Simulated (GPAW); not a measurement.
The system is NaCl.

```
Cl Na
1.0
     3.50219    0.00000    0.00000
     0.00000    3.50219    0.00000
     0.00000    0.00000    3.50219
Cl Na
1 1
Direct
  0.50000 0.50000 0.50000
  0.00000 0.00000 0.00000
```

Measurements of this composition are mostly on another form, of space group No. 225.

| Quantity | Value |
| --- | --- |
| Program | GPAW 26.7.0 |
| Task | relaxation of cell and atoms |
| Functional | PBEsol |
| Dispersion | D3(BJ) |
| Potentials or basis | PAW data sets generated in the run's folder for this functional |
| Cutoff | 800 eV |
| Basis | pw |
| k mesh | 8 × 8 × 8 |
| Occupations | fermi-dirac, width 0.05 eV |
| Spin | no spin polarisation |

At the start: pressure -2.8 GPa; volume 21.48 Å³/atom.

Problem. How do energy, volume and symmetry change on relaxing?

Solution. Over 4 steps the energy falls by 20.5 meV/atom and the volume is 19.36 Å³/atom (-9.9 %); space group Pm-3m (No. 221, to 0.05 Å).

The path:
| step | energy change (eV) | largest force (eV/Å) | pressure (GPa) | volume (Å³) |
| --- | --- | --- | --- | --- |
| 1 | 0.0000 | 0.0000 | -2.78 | 42.96 |
| 2 | -0.0057 | 0.0000 | -2.62 | 42.61 |
| 3 | -0.0397 | 0.0000 | 0.59 | 37.98 |
| 4 | -0.0410 | 0.0000 | -0.08 | 38.72 |

Final structure:
```cif
data_structure
_symmetry_space_group_name_H-M 'P 1'
_symmetry_Int_Tables_number 1
_cell_length_a 3.3831
_cell_length_b 3.3831
_cell_length_c 3.3831
_cell_angle_alpha 90.000
_cell_angle_beta 90.000
_cell_angle_gamma 90.000
_cell_volume 38.72
loop_
_atom_site_label
_atom_site_type_symbol
_atom_site_fract_x
_atom_site_fract_y
_atom_site_fract_z
_atom_site_occupancy
Cl1 Cl 0.50000 0.50000 0.50000 1
Na1 Na 0.00000 0.00000 0.00000 1
```

Caveat: the real-space grid changes only in steps as the cell moves.

The PBEsol+D3(BJ) cell relaxation behind this (2 atoms in its input) took 68 s of wall time on one thread of Arm Neoverse V1. The host was shared with other jobs, which can slow a run.
